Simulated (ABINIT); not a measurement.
**ScF3: single point with PBEsol**

The system is ScF3.

```xyz
4
Lattice="4.0125 0.0000 0.0000 0.0000 4.0125 0.0000 0.0000 0.0000 4.0125" Properties=species:S:1:pos:R:3 pbc="T T T"
Sc    0.0000    0.0000    0.0000
F     0.0000    0.0000    2.0062
F     0.0000    2.0062    0.0000
F     2.0062    0.0000    0.0000
```

```json
{"Program": "ABINIT 10.8.3 (patched build)", "Task": "single point", "Functional": "PBEsol", "Potentials or basis": "JTH PAW PBE v2.0", "Cutoff": "626 eV", "k mesh": "4 × 4 × 4", "Occupations": "fermi-dirac, width 0.05 eV", "Spin": "no spin polarisation", "Fine-grid cutoff": "1224.51 eV", "Exchange and correlation inside the PAW spheres": "full angular mesh (pawxcdev 0, this build's default; the released program takes 1)"}
```

| Item | Value |
| --- | --- |
| Pressure | 0.9 GPa |
| Band gap on the k mesh | 6.28 eV, indirect (least direct gap 6.81 eV) |

Levels at points of the mesh, in eV from the valence-band top:
```
           k point  band 14  band 15  band 16  band 17  band 18  band 19
(0.00, 0.00, 0.00)    -0.53    -0.53    -0.53     6.28     6.28     6.28
(0.50, 0.00, 0.00)    -0.70    -0.54    -0.54     6.32     7.18     7.18
(0.50, 0.50, 0.00)    -0.94    -0.94     0.00     7.21     7.21     7.85
(0.50, 0.50, 0.50)     0.00     0.00     0.00     7.90     7.90     7.90
```

Wall time 44 s on 1 thread of Arm Neoverse V2, on a shared host, peak memory 0.13 GiB.

Caveat: the PAW data sets were made with another functional, which shifts forces and pressure a little; the atomic spheres overlap. A k mesh can miss the band edges.
